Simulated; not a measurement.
Input of a run:

input.yaml

```yaml
crystal:
  lattice:
    - [3.49446173, 0.0, 0.0]
    - [0.0, 3.49446173, 0.0]
    - [0.0, 0.0, 6.11629389]
  atoms:
    - { symbol: Pt, position: [0.0, 0.5, 0.0] }
    - { symbol: Pt, position: [0.5, 0.0, 0.5] }
    - { symbol: S, position: [0.0, 0.0, 0.25] }
    - { symbol: S, position: [0.0, 0.0, 0.75] }
hamiltonian:
  xc: pbe
  pseudopotentials: { kind: paw }
kpoints:
  mp_grid: { grid: [6, 6, 4] }
scf:
  occupations: { method: fixed }
output:
  forces: true
  stress: true
elastic:
  mode: relaxed_ion
  stencil: two_point
```

Potentials or basis: built-in PAW.

Command:

```console
$ dft run input.yaml --threads 2 --pin off --max-ram 5632MiB --backend cpu --events-out ev --progress --plain --runs-dir out
```

(1) What does it give for the Voigt bulk modulus?

(2) Predict the band gap on the k mesh.

Answers

(1) 153 GPa.

(2) 0.46 eV, direct.

Caveat: spin-orbit coupling is left out, which moves the levels of the heavy elements.
